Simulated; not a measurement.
A 2-atom cell of CsH started from a crystallographic database with hydrogen sites as listed, relaxed with r2SCAN, was run under altered settings. All numbers are computed, without spin polarisation but where a row says otherwise.

```yaml
crystal:
  lattice:
    - [0.00000, 3.18920, 3.18920]
    - [3.18920, 0.00000, 3.18920]
    - [3.18920, 3.18920, 0.00000]
  atoms:
    - { symbol: Cs, position: [0.00000, 0.00000, 0.00000] }
    - { symbol: H, position: [0.50000, 0.50000, 0.50000] }
```

The base run's other keys:
```yaml
kpoints:
  mp_grid: { grid: [4, 4, 4] }
hamiltonian:
  xc: hse06
scf:
  occupations: { method: fixed }
  n_extra_bands: 4
```

It takes 10 iterations with 1243 plane waves at 420 eV and 8 k points, and leaves a mean stress of +0.13 GPa. The gap over this mesh is 3.260 eV. It ran on 4 threads of Arm Neoverse V1 (shared host).

Outcomes, with energy and stress as changes against the base:
```
                                  setting            outcome  ΔF (meV/atom)  Δ mean stress (GPa)  gap on the mesh (eV)  iterations  wall time
PBE hybrid, exx coeff 0.75, omega 0.1 1/Å          converged              –                 -0.3                 6.261          15      6.7 s
 PBE hybrid, exx coeff 0.4, omega 0.1 1/Å          converged              –                 -0.1                 4.380          12      5.7 s
PBE hybrid, exx coeff 0.75, omega 0.3 1/Å          converged              –                 -0.3                 4.542          14      6.4 s
                       basis.ecutwfc: 200  converged, warned           +137                  0.0                 3.242          11        3 s
                    scf.mixing.beta: 0.05          converged            0.0                  0.0                 3.260          13      5.4 s
```
A dash marks a value that wasn't obtained or can't be compared. Stress is positive in compression. The base took 5.3 s.

- PBE hybrid, exx coeff 0.75, omega 0.1 1/Å. That is 75 % exact exchange, screened with ω = 0.1 1/Å, against HSE06's 25 % screened at 0.208 1/Å. The mean stress moves by -0.3 GPa and the gap on the mesh by +3.001 eV (to 6.261). Totals of different functionals aren't comparable. The program warns that on this mesh the truncation of the exchange isn't bounded, so part of the change can be an error of the mesh.
- PBE hybrid, exx coeff 0.4, omega 0.1 1/Å. That is 40 % exact exchange, screened with ω = 0.1 1/Å, against HSE06's 25 % screened at 0.208 1/Å. The mean stress moves by -0.1 GPa and the gap on the mesh by +1.120 eV (to 4.380). Totals of different functionals aren't comparable. The program warns that on this mesh the truncation of the exchange isn't bounded, so part of the change can be an error of the mesh.
- PBE hybrid, exx coeff 0.75, omega 0.3 1/Å. That is 75 % exact exchange, screened with ω = 0.3 1/Å, against HSE06's 25 % screened at 0.208 1/Å. The mean stress moves by -0.3 GPa and the gap on the mesh by +1.281 eV (to 4.542). Totals of different functionals aren't comparable.
- basis.ecutwfc: 200. 411 plane waves in place of 1243. The free energy moves by +137 meV an atom, the mean stress by 0.0 GPa and the gap on the mesh by -0.018 eV (to 3.242). The basis is too small: these are errors of the cutoff. Warned: cutoff below recommended.

Within 1 meV an atom, 0.1 GPa and 0.005 eV of the base stay: scf.mixing.beta: 0.05.

The runs are scalar-relativistic, without spin-orbit coupling.

The stress of a hybrid is loosely converged in these runs.

The meshes of the hybrids are coarse, so their gaps aren't converged to the digits shown.
